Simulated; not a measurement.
Si$_{2}$Mo (I4/mmm), an elastic constant from a strain scan

Computed with DFT PBEsol, scalar-relativistic, plane waves, PAW. Cutoff 420 eV, Γ-centred 20×20×20 k-points, Gaussian smearing of 0.15 eV. No spin polarisation. Energies are free energies at this smearing, counted from the undisturbed cell; pressure is positive in compression.

Zero of the scan (relaxed at this level):

```xyz
3
Lattice="-1.5950 1.5950 3.9107 1.5950 -1.5950 3.9107 1.5950 1.5950 -3.9107" Properties=species:S:1:pos:R:3 pbc="T T T"
Si    0.0000    0.0000    2.6206
Si    0.0000    0.0000    5.2008
Mo    0.0000    0.0000    0.0000
```

The cell is strained by ε times the Voigt pattern (1, -1, 0, 0, 0, 0) (xx, yy, zz, yz, xz, xy; engineering shear) with fractional coordinates fixed. The cell holds 3 atoms in V0 = 39.80 Å³. The stress column is τ = (1/V0) dE/dε, got from the stress tensor σ (compression positive) at each point as −det(1 + εP) σ : P(1 + εP)⁻¹, with P the pattern as a tensor.

| ε | ΔE (meV/atom) | τ (GPa) |
| --- | --- | --- |
| -0.0525 | 65.945 | -29.865 |
| -0.0450 | 48.646 | -25.827 |
| -0.0375 | 33.890 | -21.681 |
| -0.0300 | 21.740 | -17.432 |
| -0.0150 | 5.458 | -8.773 |
| 0.0000 | 0.000 | 0.000 |
| 0.0150 | 5.458 | 8.773 |
| 0.0300 | 21.740 | 17.432 |
| 0.0375 | 33.890 | 21.681 |
| 0.0450 | 48.646 | 25.827 |
| 0.0525 | 65.945 | 29.865 |
| 0.0600 | ? | ? |

Which combination of elastic constants does this scan measure, and how large is it?

For small ε, τ = τ0 + Kε with K = pᵀCp, which for this pattern is C11 + C22 − 2 C12 in the Cartesian frame shown. The parabola through τ at ε = -0.0150, 0 and 0.0150 has slope K = 585 GPa at zero. The energies per cell, E = NΔE, of the same two points give K = 2[E(ε₊)/ε₊ − E(ε₋)/ε₋]/[(ε₊ − ε₋)V0] = 586 GPa, in agreement. These are clamped-ion values.

Predict the withheld row at ε = 0.0600 from the harmonic law, and compare.

ΔE = V0(τ0 ε + Kε²/2)/N = 87.168 meV/atom and τ = 35.09 GPa. The calculation gives 85.702 meV/atom and 33.73 GPa, a miss of 1.7 % of the harmonic energy, so the harmonic law still holds here.

In a metal these slopes depend on the k mesh and the smearing.

Cost: 7 runs of about 3.2 core-minutes in all, on Intel Xeon Platinum 8488C (Sapphire Rapids) (shared hosts).